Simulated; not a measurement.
Input and output of a single-point calculation on a 12-atom cell of TeO2 (P4_12_12) from a materials database (r2SCAN). The cell was relaxed with r2SCAN and then strained (isotropic -3.0 % on every length), with the atoms relaxed again with r2SCAN; k points keep the names of the unstrained zone.

```yaml
crystal:
  lattice:
    - [4.699158874, 0.0, 0.0]
    - [0.0, 4.699158874, 0.0]
    - [0.0, 0.0, 7.4728202026]
  atoms:
    - { symbol: Te, position: [0.9855351548, 0.9855351548, 0.5] }
    - { symbol: Te, position: [0.5144648452, 0.4855351548, 0.75] }
    - { symbol: Te, position: [0.4855351548, 0.5144648452, 0.25] }
    - { symbol: Te, position: [0.0144648452, 0.0144648452, 0.0] }
    - { symbol: O, position: [0.7452030472, 0.8644649215, 0.3114466337] }
    - { symbol: O, position: [0.2547969528, 0.1355350785, 0.8114466337] }
    - { symbol: O, position: [0.8644649215, 0.7452030472, 0.6885533663] }
    - { symbol: O, position: [0.3644649215, 0.7547969528, 0.0614466337] }
    - { symbol: O, position: [0.1355350785, 0.2547969528, 0.1885533663] }
    - { symbol: O, position: [0.2452030472, 0.6355350785, 0.4385533663] }
    - { symbol: O, position: [0.7547969528, 0.3644649215, 0.9385533663] }
    - { symbol: O, position: [0.6355350785, 0.2452030472, 0.5614466337] }
kpoints:
  mp_grid: { grid: [6, 6, 4] }
  band_path:
    path:
      - [0.0, 0.0, 0.0]
      - [0.0, 0.5, 0.0]
      - [0.5, 0.5, 0.0]
      - [0.0, 0.0, 0.5]
      - [0.0, 0.5, 0.5]
      - [0.5, 0.5, 0.5]
      - [0.145833, 0.416667, 0.0]
      - [0.260417, 0.260417, 0.0]
    npoints: 1
hamiltonian:
  xc: r2scan
scf:
  occupations: { method: fixed }
  n_extra_bands: 7
output:
  forces: true
  stress: true
  eigenvalues: true
  write_density: true
  write_potential: true
  elf: true
  volumetric_format: npy
```

The output follows, shortened, with numbered blanks.
```
Functional definition: r2SCAN
Crystal: 12 atoms, lattice volume = 165.016 Å³
Basis set: ecut = 500 eV, 4187 PW (Γ)
Bands: 63, of which v1, the nominal top of the filled ones, is band 56 counted from 1 (55 counted from 0)
Symmetry: 8 space group operations
Space group: P41212 (ITA 92)
k-points: 30 of 144 (time reversal used)
NSCF: frozen V_eff on 8 k-points
Free energy (F): -32519.610284 eV
[1]
--- Forces (eV/Å), atoms counted from 1 ---
  atom   1  Te    -0.00054    -0.00054      0.00000
  atom   2  Te      0.00054    -0.00054      0.00000
  atom   3  Te    -0.00054      0.00054      0.00000
  atom   4  Te      0.00054      0.00054      0.00000
  atom   5  O       0.00123    -0.00070    -0.00042
  atom   6  O     -0.00123      0.00070    -0.00042
  atom   7  O     -0.00070      0.00123      0.00042
  atom   8  O     -0.00070    -0.00123    -0.00042
  atom   9  O       0.00070    -0.00123      0.00042
  atom  10  O       0.00123      0.00070      0.00042
  atom  11  O     -0.00123    -0.00070      0.00042
  atom  12  O       0.00070      0.00123    -0.00042
--- Stress (GPa, compression-positive) ---
[2]
--- Band table (eV; the first three rows and the last of 30) ---
[3]
```

The rows of the band table are 0: (0, 0, 0) = Γ, 1: (0, 0, 1/4), 2: (0, 0, -1/2) = Z, 29: (-1/2, -1/2, -1/2) = A.

**Question.** Give the withheld lines. They hold the Fermi energy and the band table, the stress.

**Answer.**
```
[1]
Fermi energy:    8.864696 eV
[2]
        4.952480       0.000000       0.000000
        0.000000       4.952480       0.000000
        0.000000       0.000000       5.520284
  P = ⅓ Tr σ = 5.1417 GPa (51.417 kbar)
[3]
  k-point 0: bands = […, 7.4164, 7.4164, 7.6892, 7.6892, 7.9926, 8.3512, 12.6283, 14.0087, 14.0567, 14.0567, …]
  k-point 1: bands = […, 7.5458, 7.6447, 7.8690, 8.0434, 8.1085, 8.4236, 12.8115, 13.7228, 14.1715, 14.1958, …]
  k-point 2: bands = […, 7.6747, 7.6747, 8.1399, 8.1399, 8.3779, 8.3779, 13.3484, 13.3484, 14.0233, 14.0233, …]
  k-point 29: bands = […, 7.3323, 7.3323, 8.3142, 8.3142, 8.3142, 8.3142, 13.5781, 13.5781, 13.5781, 13.5781, …]
```
The trailing digits, and the zero of the energies, depend on the potentials and thresholds.

The r2SCAN gap is indirect, 3.50 eV (k = (0.146, 0.417, 0) to Γ–M (0.52 of the way from Γ)), below the direct gap of 3.61 eV at Γ–M (0.52 of the way from Γ). The mean pressure is +5.14 GPa (compression positive), so r2SCAN would enlarge the cell's volume.

It took 6.9 s on 1 × NVIDIA H100 80GB HBM3 with 2 threads of AMD EPYC 7R13 Processor (Zen 3), with other jobs on the host; peak host memory 1.3 GiB.

Spin-unpolarised throughout; all numbers are computed.

Spin-orbit coupling is left out, which matters wherever the heavy atoms make up the band edges.
